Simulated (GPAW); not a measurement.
The system is SiC (Moissanite 3C).

```
Si C
1.0
     0.00000    2.17900    2.17900
     2.17900    0.00000    2.17900
     2.17900    2.17900    0.00000
Si C
1 1
Direct
  0.00000 0.00000 0.00000
  0.75000 0.75000 0.75000
```

Base run:

* Program: GPAW 26.7.0
* Functional: M06-L
* Potentials or basis: GPAW PAW data sets (gpaw-data 1.2.1)
* Cutoff: 800 eV
* Basis: pw
* k mesh: 10 × 10 × 10
* Occupations: fermi-dirac, width 0.05 eV
* Spin: no spin polarisation

Its results: band gap on the k mesh 1.45 eV, indirect (least direct gap 4.78 eV).

Question: The run is repeated on the same cell with these changes: functional from M06-L to HSE03; cutoff from 800 eV to 600 eV; k mesh from 10 × 10 × 10 to 5 × 5 × 5. What comes out?

Answer: Band gap on the k mesh 2.88 eV, indirect (least direct gap 6.13 eV).

Several settings changed at once, so the effect can't be laid on one alone.

Caveats: some runs use coarse meshes; an odd mesh through Γ misses points on the zone boundary, where band edges often lie (some runs).

Wall time of the runs with 2 atoms in the input: M06-L band structure, 2 min; HSE03 single point, 23 min. They ran on one thread of Arm Neoverse V1. The times give a sense of scale, and aren't a controlled comparison. The hosts were shared with other jobs, which can slow a run.
